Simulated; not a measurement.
The system is CrBr2.

```
CELL_PARAMETERS angstrom
3.74467 -1.83106 0.00000
3.74467 1.83106 0.00000
-0.72685 0.00000 6.46595
ATOMIC_POSITIONS crystal
Br 0.35423 0.35423 0.76677
Br 0.64577 0.64577 0.23323
Cr 0.00000 0.00000 0.00000
```

The cell is a database's computed one.

Program: an electronic-structure code. Alike in all runs: potentials or basis all-electron LAPW, scalar-relativistic; spin collinear, ferromagnetic start; cell as given; cutoff (eV) 250; smearing fermi-dirac 0.05 eV; basis error allowed 0.002 eV/atom.

Order these runs on this cell by their band gap on the k mesh, lowest first.
A. level LDA; k mesh 8 × 8 × 4
B. level PBEsol+U; U Cr d U = 6 eV; k mesh 8 × 8 × 4
C. level PBEsol+U; U Cr d U = 4 eV; k mesh 8 × 8 × 4
D. level PBEsol+U; U Cr d U = 8 eV; k mesh 8 × 8 × 4
E. level PBEsol; k mesh 6 × 6 × 3

A (0.28 eV), E (0.58 eV), C (1.71 eV), B (2.10 eV), D (2.46 eV).

Caveats: the magnetic state may not be the lowest (some runs); U is the effective U less J, on atomic orbitals that reach past the spheres (some runs).

A k mesh can miss the band edges.

Not every run made on this cell is shown here.

Run times: 5 timed runs behind this (inputs of 3 atoms) took 23 s to 2.8 min of wall time each (median 80 s), on 4 threads of Arm Neoverse V1. Of these: PBEsol band structure, 23 s; LDA band structure, 39 s. This isn't a like-for-like benchmark. The hosts were shared with other jobs. The program was a development build.
